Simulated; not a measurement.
AgI: frozen-core PAW against all-electron methods

```
Ag I
1.0
     0.00000    3.08450    3.08450
     3.08450    0.00000    3.08450
     3.08450    3.08450    0.00000
Ag I
1 1
Direct
  0.00000 0.00000 0.00000
  0.50000 0.50000 0.50000
```

Atom numbers follow the list: Ag1, I2.

Structure from Materials Project entry mp-22919 (possibly hypothetical), not relaxed further.

No spin–orbit coupling, which matters for the heavy atoms here.

Levels of theory: DFT, LDA, PAW with the program's default frozen-core files, scalar-relativistic; DFT, LDA, all-electron LAPW, scalar-relativistic.

For PAW: a Γ-centred 9×9×9 k mesh, Fermi–Dirac smearing of 0.03 eV, cutoff 420 eV, no spin polarisation; the PAW files were made with PBE, and the program remakes their frozen cores for this functional. LAPW targets a basis error of 0.25 meV/atom. The runs share mesh, smearing and spin set-up. Plane-wave (PAW) pressures include the program's estimate of the Pulay term.

Stress and pressure are positive in compression.

Levels count from the top of the valence band.

PAW results:

```
                      quantity     PAW
                pressure (GPa)   -5.22
                 band gap (eV)   0.519
highest filled level at L (eV)   0.000
  lowest empty level at L (eV)   3.251
highest filled level at U (eV)  -1.249
  lowest empty level at U (eV)   1.943
highest filled level at W (eV)  -1.927
  lowest empty level at W (eV)   2.925
```

**Question.** What does all-electron LAPW give for the same quantities?

**Answer.** 
```json
{"quantity": "pressure (GPa)", "LAPW": "-5.22"}
{"quantity": "band gap (eV)", "LAPW": "0.517"}
{"quantity": "highest filled level at L (eV)", "LAPW": "0.000"}
{"quantity": "lowest empty level at L (eV)", "LAPW": "3.248"}
{"quantity": "highest filled level at U (eV)", "LAPW": "-1.250"}
{"quantity": "lowest empty level at U (eV)", "LAPW": "1.941"}
{"quantity": "highest filled level at W (eV)", "LAPW": "-1.929"}
{"quantity": "lowest empty level at W (eV)", "LAPW": "2.924"}
```

Cost: of two timed runs behind this (inputs of 2 atoms), the shorter took 10 s of wall time and the longer 17 s, on one thread (processor not recorded). The program was a development build.
